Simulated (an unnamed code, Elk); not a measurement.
## Do two all-electron codes agree on ZrC?

```
Zr C
1.0
     0.00000    2.35021    2.35021
     2.35021    0.00000    2.35021
     2.35021    2.35021    0.00000
Zr C
1 1
Direct
  0.50000 0.50000 0.50000
  0.00000 0.00000 0.00000
```

Atoms are numbered in the order listed.

The structure is an experimental refinement, used without relaxation.

Levels of theory: DFT, PBE, all-electron LAPW, scalar-relativistic (unnamed code); DFT, PBE, all-electron APW+lo, Dirac cores, scalar-relativistic bands (Elk 11.2.3 with local patches).

For LAPW: a Γ-centred 15×15×15 k mesh, Fermi–Dirac smearing of 0.05 eV, basis error target 0.5 meV/atom, no spin polarisation. Elk uses a Γ-centred 11×11×11 k mesh, Fermi–Dirac smearing of 0.0272 eV, R·Kmax = 8 on the mean sphere radius, lmax = 10.

Levels are in eV from the Fermi level of each run, named by the unnamed code's filling and matched by band index.

Question: Give the gap or its absence and band levels at some symmetry points as each program finds them.

Answer: Gap: none: bands cross the Fermi level, a metal.
| quantity | unnamed code | Elk | difference |
| --- | --- | --- | --- |
| third level below zero at W (0.500, 0.250, 0.750) | -2.629 | -2.700 | -0.071 |
| highest filled level at W (0.500, 0.250, 0.750) | -2.332 | -2.404 | -0.072 |
| lowest empty level at W (0.500, 0.250, 0.750) | 3.295 | 3.249 | -0.046 |
| third level below zero at X (0.500, 0.000, 0.500) | -10.135 | -10.212 | -0.077 |
| highest filled level at X (0.500, 0.000, 0.500) | -1.750 | -1.823 | -0.073 |
| lowest empty level at X (0.500, 0.000, 0.500) | 0.067 | 0.006 | -0.061 |
| third empty level at X (0.500, 0.000, 0.500) | 4.459 | 4.425 | -0.034 |
| third level below zero at L (0.500, 0.500, 0.500) | -5.286 | -5.360 | -0.074 |
| highest filled level at L (0.500, 0.500, 0.500) | -2.923 | -2.995 | -0.072 |
| lowest empty level at L (0.500, 0.500, 0.500) | 4.510 | 4.462 | -0.048 |

Question: How closely do the listed levels (all under 8 eV) agree, and where least?

Answer: On average within 63 meV; the largest difference is 77 meV, for the third level below zero at X (0.500, 0.000, 0.500). Mesh, smearing or basis can differ between the runs, so the differences give a measure of numerical error and don't rank the programs.

Wall time of the runs with 2 atoms in the input: unnamed code, 26 s. They ran on one thread of Arm Neoverse V2. The hosts were shared, so the times are rough. The unnamed code was a development build.
